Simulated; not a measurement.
The system is LaSe.

```
La Se
1.0
     0.00000    3.03000    3.03000
     3.03000    0.00000    3.03000
     3.03000    3.03000    0.00000
La Se
1 1
Cartesian
  0.0000 0.0000 0.0000
  3.0300 3.0300 3.0300
```

Base run:

```yaml
Program: an electronic-structure code
Functional: PBE
Potentials_or_basis: built-in PAW
Cutoff: 500 eV
Density_cutoff: 2000 eV
k_mesh: 8 × 8 × 8
Occupations: fermi-dirac, width 0.05 eV
Spin: no spin polarisation
```

Its results: band gap on the k mesh none (metal or under the smearing width); pressure 1.7 GPa.

Q: After a change of settings the same cell gave: band gap on the k mesh none (metal or under the smearing width); pressure 3.4 GPa. Which change was it?
A. functional from PBE to r2SCAN; cutoff from 500 eV to 500 eV (not typed: the program's choice for these potentials); hubbard terms from none to La f U = 7 eV; hubbard projectors from none to ortho-atomic (the default)
B. cutoff from 500 eV to 420 eV (not typed: the program's choice for these potentials); spin from no spin polarisation to spin-orbit coupling, no magnetisation; potential files from those of the base run to others of the same set
C. functional from PBE to PBEsol; cutoff from 500 eV to 420 eV (not typed: the program's choice for these potentials)

A: A.

Caveats: the magnetic or orbital state may not be the lowest (some runs); spin-orbit coupling is left out, which moves the levels of the heavy elements (some runs); U without spin polarisation on a metal has little footing (some runs); the PAW data sets come from PBE, with cores solved anew for the run's functional, which leaves a small shift of forces and pressure (some runs).

Timing: 4 timed runs behind this (inputs of 2 atoms) took 1.7 to 26 s of wall time each, on 2 threads of Arm Neoverse V1. Of these: PBE single point, 1.7 s; r2SCAN+U band structure, 7.3 s; PBE band structure with spin-orbit coupling, 26 s. Launch command: `dft run input.yaml --threads 2 --pin off --max-ram 5120MiB --backend cpu --events-out ev --progress --plain --runs-dir out`. Each time covers all that its run computed. The hosts were shared with other jobs. The program was a development build.
